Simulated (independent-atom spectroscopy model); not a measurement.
## Photoelectron survey of GdScGe

Material: GdScGe, density 6.442 g/cm³ (from a DFT-relaxed cell). Simulated survey. Each area is atoms × Dirac-Hartree-Slater cross section × dipole angular factor (unpolarised light) × TPP-2M mean free path, with flat transmission and tabulated elemental binding energies, so there are no chemical shifts. The TPP-2M gap parameter is set to 0, which shortens the paths if the solid is an insulator. Listed are full shells bound by more than 14 eV, with kinetic energy above 150 eV and area above 1 % of the strongest (a doublet is listed only if both partners pass the cuts on binding and kinetic energy, and then whole if its stronger partner passes 1 %); Auger lines and the 2s levels of N, O and F are left out, and shallow levels are bands in real solids.

Conditions: photon energy 1486.7 eV, 54.7° between source and analyser.

```
binding energy (eV)  assignment  relative intensity
               20.0       Gd 5p                 5.8
               28.3       Sc 3p                 4.4
               29.2    Ge 3d5/2                 5.7
               29.8    Ge 3d3/2                 3.9
               36.0       Gd 5s                 1.9
               51.1       Sc 3s                 2.8
              120.8    Ge 3p3/2                15.5
              124.9    Ge 3p1/2                 8.1
              142.6       Gd 4d                66.2
              180.1       Ge 3s                 7.7
              271.0    Gd 4p3/2                22.9
              286.0    Gd 4p1/2                10.3
              378.6       Gd 4s                 8.4
              398.7    Sc 2p3/2                22.5
              403.6    Sc 2p1/2                11.6
              498.0       Sc 2s                15.0
             1189.6    Gd 3d5/2               100.0
             1217.0    Ge 2p3/2                49.4
             1221.9    Gd 3d3/2                64.5
             1248.1    Ge 2p1/2                23.7
```
